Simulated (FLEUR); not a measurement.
# IrRu (P-6m2) in FLEUR: notebook

The runs below take IrRu through band structure, equation of state, with r2SCAN.

Program: FLEUR MaX-R8.1 (later development tree). These are calculated values, not measurements. Logs are shortened: lines on timing, memory, paths and dates and some standing lists are left out, and cuts for length are marked.

### Step 1. Starting point

Symmetry: P-6m2, No. 187, hexagonal system. Conventional cell: a = 2.725 Å, b = 2.725 Å, c = 4.331 Å, α = 90.00°, β = 90.00°, γ = 120.00°. Around Ir (site symmetry -6m2) lie 6 Ru at 2.68 Å and 6 Ir at 2.72 Å. Ru (site symmetry -6m2) is surrounded by 6 Ir at 2.68 Å and 6 Ru at 2.72 Å.

The cell comes from a database or a generator and needn't be the stable form of this composition.

### Step 2. Band structure, r2SCAN

File inp.xml:

```xml
<?xml version="1.0" encoding="UTF-8" standalone="no"?>
<fleurInput fleurInputVersion="0.39">
   <comment>
      IrRu                                                                                                
   </comment>
   <calculationSetup>
      <cutoffs Kmax="4.28" Gmax="13.3" GmaxXC="13.3" numbands="0"/>
      <scfLoop itmax="80" minDistance="0.0001" maxIterBroyd="30" imix="Anderson" alpha="0.05" precondParam="0.0" spinf="2.0" sdNocoIR="T"/>
      <coreElectrons ctail="F" frcor="F" kcrel="0" coretail_lmax="0"/>
      <xcFunctional name="LibXC" relativisticCorrections="F">
         <LibXCName exchange="mgga_x_r2scan" correlation="mgga_c_r2scan"/>
         <AuxGGA exchange="117" correlation="130"/>
      </xcFunctional>
      <magnetism jspins="1"/>
      <soc l_soc="F" theta="0.0" phi="0.0" spav="F"/>
      <expertModes spex="0" secvar="F"/>
      <geometryOptimization l_f="F" forcealpha="1.0" forcemix="BFGS" epsdisp="0.00001" epsforce="0.00001"/>
      <ldaU l_linMix="F" mixParam="0.05" spinf="1.0"/>
   </calculationSetup>
   <cell>
      <bzIntegration valenceElectrons="47.0" mode="hist" fermiSmearingEnergy="0.00183747">
         <kPointListSelection listName="default-1"/>
         <!-- k-points included here -->
         <xi:include xmlns:xi="http://www.w3.org/2001/XInclude" href="kpts.xml"> </xi:include>
[... 38 lines left out ...]
            <stateOccupation state="(4d5/2)" spinUp="2.100000" spinDown="2.100000"/>
         </electronConfig>
         <energyParameters s="5" p="5" d="4" f="4"/>
         <lo type="SCLO" l="0" n="4" eDeriv="0"/>
         <lo type="SCLO" l="1" n="4" eDeriv="0"/>
         <lo type="SCLO" l="1" n="4" eDeriv="1"/>
         <lo type="SCLO" l="2" n="4" eDeriv="2"/>
         <lo type="SCLO" l="3" n="4" eDeriv="2"/>
      </species>
   </atomSpecies>
   <atomGroups>
      <atomGroup species="Iridium (Ir)">
         <relPos label="                   1">.0000000000 .0000000000 1.000/2.000</relPos>
         <force calculate="T" relaxXYZ="TTT"/>
      </atomGroup>
      <atomGroup species="Ruthenium (Ru)">
         <relPos label="                   2">-1.000/3.000 1.000/3.000 .0000000000</relPos>
         <force calculate="T" relaxXYZ="TTT"/>
      </atomGroup>
   </atomGroups>
   <output dos="F" band="F" slice="F">
      <checks vchk="F" cdinf="F"/>
      <bandDOS minEnergy="-.5*Htr" maxEnergy="0.5*Htr" sigma="0.015" storeEVData="T"/>
      <vacuumDOS vacdos="F" integ="F" star="F" nstars="0" locx1="0.0" locy1="0.0" locx2="0.0" locy2="0.0" nstm="0" tworkf="0.0"/>
      <unfoldingBand unfoldBand="F" supercellX="1" supercellY="1" supercellZ="1"/>
      <plotting iplot="0" polar="F">
         <plot TwoD="T" vec1="  1.0  0.0  0.0" vec2="  0.0  1.0  0.0" vec3="  0.0  0.0  1.0" zero="  0.0  0.0  0.0" file="plot"/>
      </plotting>
      <chargeDensitySlicing numkpt="0" minEigenval="0.0" maxEigenval="0.0" nnne="0" pallst="F"/>
      <specialOutput eonly="F"/>
      <moessbauerParams electricFieldGradient="T" isomerShift="T" coreHyperfine="T" valenceHyperfine="T"/>
      <magneticCircularDichroism mcd="F" energyLo="-10.0" energyUp="0.0"/>
   </output>
  <!-- We include the file relax.xml here to enable relaxations (see documentation) -->
  <xi:include xmlns:xi="http://www.w3.org/2001/XInclude" href="relax.xml"> <xi:fallback/> </xi:include>
</fleurInput>
```

File crystal.txt:

```
IrRu
&input cartesian=F /
2.7249110840  0.0000000000  0.0000000000
-1.3624555420  2.3598422218  0.0000000000
0.0000000000  0.0000000000  4.3306976446
1.8897261246
1.0 1.0 1.0

2
77 0.0000000000  0.0000000000  0.5000000000
44 0.6666666667  0.3333333333  0.0000000000

&kpt div1=11 div2=11 div3=6 gamma=T /
```

File inp.xml (bands):

```
<?xml version="1.0" encoding="UTF-8" standalone="no"?>
<fleurInput fleurInputVersion="0.39">
   <comment>
      IrRu                                                                                                
   </comment>
   <calculationSetup>
      <cutoffs Kmax="4.28" Gmax="13.3" GmaxXC="13.3" numbands="0"/>
      <scfLoop itmax="80" minDistance="0.0001" maxIterBroyd="30" imix="Anderson" alpha="0.05" precondParam="0.0" spinf="2.0" sdNocoIR="T"/>
      <coreElectrons ctail="F" frcor="F" kcrel="0" coretail_lmax="0"/>
      <xcFunctional name="LibXC" relativisticCorrections="F">
         <LibXCName exchange="mgga_x_r2scan" correlation="mgga_c_r2scan"/>
         <AuxGGA exchange="117" correlation="130"/>
      </xcFunctional>
      <magnetism jspins="1"/>
      <soc l_soc="F" theta="0.0" phi="0.0" spav="F"/>
      <expertModes spex="0" secvar="F"/>
      <geometryOptimization l_f="F" forcealpha="1.0" forcemix="BFGS" epsdisp="0.00001" epsforce="0.00001"/>
      <ldaU l_linMix="F" mixParam="0.05" spinf="1.0"/>
   </calculationSetup>
   <cell>
      <bzIntegration valenceElectrons="47.0" mode="hist" fermiSmearingEnergy="0.00183747">
         <kPointListSelection listName="path-1"/>
         <!-- k-points included here -->
         <xi:include xmlns:xi="http://www.w3.org/2001/XInclude" href="kpts.xml"> </xi:include>
      </bzIntegration>
[... 38 lines left out ...]
         </electronConfig>
         <energyParameters s="5" p="5" d="4" f="4"/>
         <lo type="SCLO" l="0" n="4" eDeriv="0"/>
         <lo type="SCLO" l="1" n="4" eDeriv="0"/>
         <lo type="SCLO" l="1" n="4" eDeriv="1"/>
         <lo type="SCLO" l="2" n="4" eDeriv="2"/>
         <lo type="SCLO" l="3" n="4" eDeriv="2"/>
      </species>
   </atomSpecies>
   <atomGroups>
      <atomGroup species="Iridium (Ir)">
         <relPos label="                   1">.0000000000 .0000000000 1.000/2.000</relPos>
         <force calculate="T" relaxXYZ="TTT"/>
      </atomGroup>
      <atomGroup species="Ruthenium (Ru)">
         <relPos label="                   2">-1.000/3.000 1.000/3.000 .0000000000</relPos>
         <force calculate="T" relaxXYZ="TTT"/>
      </atomGroup>
   </atomGroups>
   <output dos="F" band="T" slice="F">
      <checks vchk="F" cdinf="F"/>
      <bandDOS minEnergy="-.5*Htr" maxEnergy="0.5*Htr" sigma="0.015" storeEVData="T"/>
      <vacuumDOS vacdos="F" integ="F" star="F" nstars="0" locx1="0.0" locy1="0.0" locx2="0.0" locy2="0.0" nstm="0" tworkf="0.0"/>
      <unfoldingBand unfoldBand="F" supercellX="1" supercellY="1" supercellZ="1"/>
      <plotting iplot="0" polar="F">
         <plot TwoD="T" vec1="  1.0  0.0  0.0" vec2="  0.0  1.0  0.0" vec3="  0.0  0.0  1.0" zero="  0.0  0.0  0.0" file="plot"/>
      </plotting>
      <chargeDensitySlicing numkpt="0" minEigenval="0.0" maxEigenval="0.0" nnne="0" pallst="F"/>
      <specialOutput eonly="F"/>
      <moessbauerParams electricFieldGradient="T" isomerShift="T" coreHyperfine="T" valenceHyperfine="T"/>
      <magneticCircularDichroism mcd="F" energyLo="-10.0" energyUp="0.0"/>
   </output>
  <!-- We include the file relax.xml here to enable relaxations (see documentation) -->
  <xi:include xmlns:xi="http://www.w3.org/2001/XInclude" href="relax.xml"> <xi:fallback/> </xi:include>
</fleurInput>
```

Potentials or basis: all-electron, FLAPW.

Run with:

```sh
$ inpgen -f crystal.txt -profile fastHighL
$ # inp.xml edited to the form shown
$ fleur_MPI
$ fleur_MPI   # second run, on inp.xml (bands)
```

Log:

```text
Welcome to FLEUR        (www.flapw.de)
      MaX-Release 8.1          (www.max-centre.eu)
 func_ids         498         497         498         497
 MetaGGA potential functional detected - V_tau will be computed
 Auxiliary Potential for radial basis: exchange=         117  correlation=         130
The functional 'Re-regularized SCAN exchange by Furness et al' is an exchange functional, it belongs to the 'MGGA' family and is defined in the reference(s):
[1] J. W. Furness, A. D. Kaplan, J. Ning, J. P. Perdew, and J. Sun.,  J. Phys. Chem. Lett. 11, 8208-8215 (2020)
[2] J. W. Furness, A. D. Kaplan, J. Ning, J. P. Perdew, and J. Sun.,  J. Phys. Chem. Lett. 11, 9248-9248 (2020)
The functional 'Re-regularized SCAN correlation by Furness et al' is a correlation functional, it belongs to the 'MGGA' family and is defined in the reference(s):
[1] J. W. Furness, A. D. Kaplan, J. Ning, J. P. Perdew, and J. Sun.,  J. Phys. Chem. Lett. 11, 8208-8215 (2020)
[2] J. W. Furness, A. D. Kaplan, J. Ning, J. P. Perdew, and J. Sun.,  J. Phys. Chem. Lett. 11, 9248-9248 (2020)
 Using same functional for VXC and EXC

 ========== k-point set info ==========
 Selected k-point list: default-1
 k-point list type: mesh
 11 x 11 x 6
 Number of k points: 64

 ------------Calculation Setup---------------------------
 Number of MPI-tasks      :            1
 Number of PE/node        :            1
 Number of OMP-threads    :            1
 Most efficient MPI parallelization for:
           1           2           4           8          16          32          64
 Additional eigenvalue parallelization possible
 Number of basis functions:          362
 Approximate size of matrices (H+S) per k-point:         0.004 GB
 --------------------------------------------------------
The functional 'Hammer, Hansen, and Norskov' is an exchange functional, it belongs to the 'GGA' family and is defined in the reference(s):
[... 6 lines left out ...]
 Reset of history
 Reset of history
 Iteration:     1   Distance:      56.61287321 me/bohr^3
The functional 'Hammer, Hansen, and Norskov' is an exchange functional, it belongs to the 'GGA' family and is defined in the reference(s):
[1] B. Hammer, L. B. Hansen, and J. K. Nørskov.,  Phys. Rev. B 59, 7413 (1999)
The functional 'Perdew, Burke & Ernzerhof' is a correlation functional, it belongs to the 'GGA' family and is defined in the reference(s):
[1] J. P. Perdew, K. Burke, and M. Ernzerhof.,  Phys. Rev. Lett. 77, 3865 (1996)
[2] J. P. Perdew, K. Burke, and M. Ernzerhof.,  Phys. Rev. Lett. 78, 1396 (1997)
 Using same functional for VXC and EXC
 Iteration:     2   Distance:      52.06714603 me/bohr^3
The functional 'Hammer, Hansen, and Norskov' is an exchange functional, it belongs to the 'GGA' family and is defined in the reference(s):
[1] B. Hammer, L. B. Hansen, and J. K. Nørskov.,  Phys. Rev. B 59, 7413 (1999)
The functional 'Perdew, Burke & Ernzerhof' is a correlation functional, it belongs to the 'GGA' family and is defined in the reference(s):
[1] J. P. Perdew, K. Burke, and M. Ernzerhof.,  Phys. Rev. Lett. 77, 3865 (1996)
[2] J. P. Perdew, K. Burke, and M. Ernzerhof.,  Phys. Rev. Lett. 78, 1396 (1997)
 Using same functional for VXC and EXC
 Iteration:     3   Distance:      48.74672752 me/bohr^3
The functional 'Hammer, Hansen, and Norskov' is an exchange functional, it belongs to the 'GGA' family and is defined in the reference(s):
[1] B. Hammer, L. B. Hansen, and J. K. Nørskov.,  Phys. Rev. B 59, 7413 (1999)
The functional 'Perdew, Burke & Ernzerhof' is a correlation functional, it belongs to the 'GGA' family and is defined in the reference(s):
[1] J. P. Perdew, K. Burke, and M. Ernzerhof.,  Phys. Rev. Lett. 77, 3865 (1996)
[2] J. P. Perdew, K. Burke, and M. Ernzerhof.,  Phys. Rev. Lett. 78, 1396 (1997)
 Using same functional for VXC and EXC
 Iteration:     4   Distance:      34.26868662 me/bohr^3
The functional 'Hammer, Hansen, and Norskov' is an exchange functional, it belongs to the 'GGA' family and is defined in the reference(s):
[1] B. Hammer, L. B. Hansen, and J. K. Nørskov.,  Phys. Rev. B 59, 7413 (1999)
The functional 'Perdew, Burke & Ernzerhof' is a correlation functional, it belongs to the 'GGA' family and is defined in the reference(s):
[1] J. P. Perdew, K. Burke, and M. Ernzerhof.,  Phys. Rev. Lett. 77, 3865 (1996)
[2] J. P. Perdew, K. Burke, and M. Ernzerhof.,  Phys. Rev. Lett. 78, 1396 (1997)
 Using same functional for VXC and EXC
 Iteration:     5   Distance:      22.12879654 me/bohr^3
The functional 'Hammer, Hansen, and Norskov' is an exchange functional, it belongs to the 'GGA' family and is defined in the reference(s):
[1] B. Hammer, L. B. Hansen, and J. K. Nørskov.,  Phys. Rev. B 59, 7413 (1999)
The functional 'Perdew, Burke & Ernzerhof' is a correlation functional, it belongs to the 'GGA' family and is defined in the reference(s):
[1] J. P. Perdew, K. Burke, and M. Ernzerhof.,  Phys. Rev. Lett. 77, 3865 (1996)
[2] J. P. Perdew, K. Burke, and M. Ernzerhof.,  Phys. Rev. Lett. 78, 1396 (1997)
 Using same functional for VXC and EXC
 Iteration:     6   Distance:       8.66844852 me/bohr^3
The functional 'Hammer, Hansen, and Norskov' is an exchange functional, it belongs to the 'GGA' family and is defined in the reference(s):
[1] B. Hammer, L. B. Hansen, and J. K. Nørskov.,  Phys. Rev. B 59, 7413 (1999)
The functional 'Perdew, Burke & Ernzerhof' is a correlation functional, it belongs to the 'GGA' family and is defined in the reference(s):
[1] J. P. Perdew, K. Burke, and M. Ernzerhof.,  Phys. Rev. Lett. 77, 3865 (1996)
[2] J. P. Perdew, K. Burke, and M. Ernzerhof.,  Phys. Rev. Lett. 78, 1396 (1997)
 Using same functional for VXC and EXC
[... 54 lines left out ...]
[2] J. P. Perdew, K. Burke, and M. Ernzerhof.,  Phys. Rev. Lett. 78, 1396 (1997)
 Using same functional for VXC and EXC
 Iteration:    15   Distance:       0.00195043 me/bohr^3
The functional 'Hammer, Hansen, and Norskov' is an exchange functional, it belongs to the 'GGA' family and is defined in the reference(s):
[1] B. Hammer, L. B. Hansen, and J. K. Nørskov.,  Phys. Rev. B 59, 7413 (1999)
The functional 'Perdew, Burke & Ernzerhof' is a correlation functional, it belongs to the 'GGA' family and is defined in the reference(s):
[1] J. P. Perdew, K. Burke, and M. Ernzerhof.,  Phys. Rev. Lett. 77, 3865 (1996)
[2] J. P. Perdew, K. Burke, and M. Ernzerhof.,  Phys. Rev. Lett. 78, 1396 (1997)
 Using same functional for VXC and EXC
 Iteration:    16   Distance:       0.00097157 me/bohr^3
The functional 'Hammer, Hansen, and Norskov' is an exchange functional, it belongs to the 'GGA' family and is defined in the reference(s):
[1] B. Hammer, L. B. Hansen, and J. K. Nørskov.,  Phys. Rev. B 59, 7413 (1999)
The functional 'Perdew, Burke & Ernzerhof' is a correlation functional, it belongs to the 'GGA' family and is defined in the reference(s):
[1] J. P. Perdew, K. Burke, and M. Ernzerhof.,  Phys. Rev. Lett. 77, 3865 (1996)
[2] J. P. Perdew, K. Burke, and M. Ernzerhof.,  Phys. Rev. Lett. 78, 1396 (1997)
 Using same functional for VXC and EXC
 Iteration:    17   Distance:       0.00022786 me/bohr^3
The functional 'Hammer, Hansen, and Norskov' is an exchange functional, it belongs to the 'GGA' family and is defined in the reference(s):
[1] B. Hammer, L. B. Hansen, and J. K. Nørskov.,  Phys. Rev. B 59, 7413 (1999)
The functional 'Perdew, Burke & Ernzerhof' is a correlation functional, it belongs to the 'GGA' family and is defined in the reference(s):
[1] J. P. Perdew, K. Burke, and M. Ernzerhof.,  Phys. Rev. Lett. 77, 3865 (1996)
[2] J. P. Perdew, K. Burke, and M. Ernzerhof.,  Phys. Rev. Lett. 78, 1396 (1997)
 Using same functional for VXC and EXC
 Iteration:    18   Distance:       0.00017029 me/bohr^3
The functional 'Hammer, Hansen, and Norskov' is an exchange functional, it belongs to the 'GGA' family and is defined in the reference(s):
[1] B. Hammer, L. B. Hansen, and J. K. Nørskov.,  Phys. Rev. B 59, 7413 (1999)
The functional 'Perdew, Burke & Ernzerhof' is a correlation functional, it belongs to the 'GGA' family and is defined in the reference(s):
[1] J. P. Perdew, K. Burke, and M. Ernzerhof.,  Phys. Rev. Lett. 77, 3865 (1996)
[2] J. P. Perdew, K. Burke, and M. Ernzerhof.,  Phys. Rev. Lett. 78, 1396 (1997)
 Using same functional for VXC and EXC
 Iteration:    19   Distance:       0.00004891 me/bohr^3

 ********************************************************************
 Run finished successfully
 Stop message:
   all done
 ********************************************************************
```

It took 1.8 min on 1 thread of Arm Neoverse V1, shared host; peak memory 0.11 GiB.

Results:

```
Free energy                                           : -609223.6381 eV
Band gap along the path                               : none (metal or under the smearing width)
Valence electrons inside the program's atomic spheres : Ir 29.16; Ru 14.01 (radii Ir 2.4, Ru 2.29 bohr)
```

Levels at the corners of the path, in eV from the Fermi level:
| point | band 19 | band 20 | band 21 | band 22 | band 23 | band 24 | band 25 | band 26 | band 27 | band 28 |
| --- | --- | --- | --- | --- | --- | --- | --- | --- | --- | --- |
| Γ | -3.74 | -3.29 | -2.49 | -2.49 | -2.21 | -2.21 | 0.21 | 0.65 | 0.65 | 9.19 |
| M | -3.93 | -2.98 | -2.86 | -2.38 | 0.85 | 1.41 | 1.44 | 3.45 | 5.23 | 9.85 |
| K | -4.85 | -4.21 | -3.42 | -1.80 | 0.43 | 0.45 | 0.87 | 4.94 | 6.60 | 6.88 |
| Γ | -3.74 | -3.29 | -2.49 | -2.49 | -2.21 | -2.21 | 0.21 | 0.65 | 0.65 | 9.19 |
| A | -4.04 | -4.04 | -3.45 | -3.32 | -3.32 | -0.22 | -0.22 | 0.07 | 0.07 | 14.14 |
| L | -5.16 | -2.18 | -1.49 | -0.62 | -0.15 | 1.02 | 1.38 | 2.37 | 2.96 | 8.22 |
| H | -5.15 | -4.23 | -3.19 | -2.04 | -1.78 | 0.52 | 0.77 | 7.89 | 7.98 | 8.32 |
| A | -4.04 | -4.04 | -3.45 | -3.32 | -3.32 | -0.22 | -0.22 | 0.07 | 0.07 | 14.14 |
| L | -5.16 | -2.18 | -1.49 | -0.62 | -0.15 | 1.02 | 1.38 | 2.37 | 2.96 | 8.22 |
| M | -3.93 | -2.98 | -2.86 | -2.38 | 0.85 | 1.41 | 1.44 | 3.45 | 5.23 | 9.85 |
| K | -4.85 | -4.21 | -3.42 | -1.80 | 0.43 | 0.45 | 0.87 | 4.94 | 6.60 | 6.88 |
| H | -5.15 | -4.23 | -3.19 | -2.04 | -1.78 | 0.52 | 0.77 | 7.89 | 7.98 | 8.32 |

Core levels (eV from the Fermi level):
| atom | levels |
| --- | --- |
| 1 Ir | 1s1/2 -76019.6, 2s1/2 -13284.3, 2p1/2 -12722.5, 2p3/2 -11094.7, 3s1/2 -3103.1, 3p1/2 -2852.0, 3p3/2 -2495.5, 4s1/2 -658.0, 3d3/2 -2077.4, 3d5/2 -2000.4, 4p1/2 -552.1, 4p3/2 -467.8, 4d3/2 -294.6, 4d5/2 -278.9 |
| 2 Ru | 1s1/2 -21924.8, 2s1/2 -3149.3, 2p1/2 -2909.3, 2p3/2 -2778.4, 3s1/2 -552.3, 3p1/2 -459.3, 3p3/2 -437.1, 3d3/2 -272.6, 3d5/2 -268.3 |

Caveat: the meta-GGA is that of a development version, with a GGA for the radial functions and cores and without core tails; spin-orbit coupling is left out, which moves the levels of the heavy elements.

(Continued in part 2 of 2.)
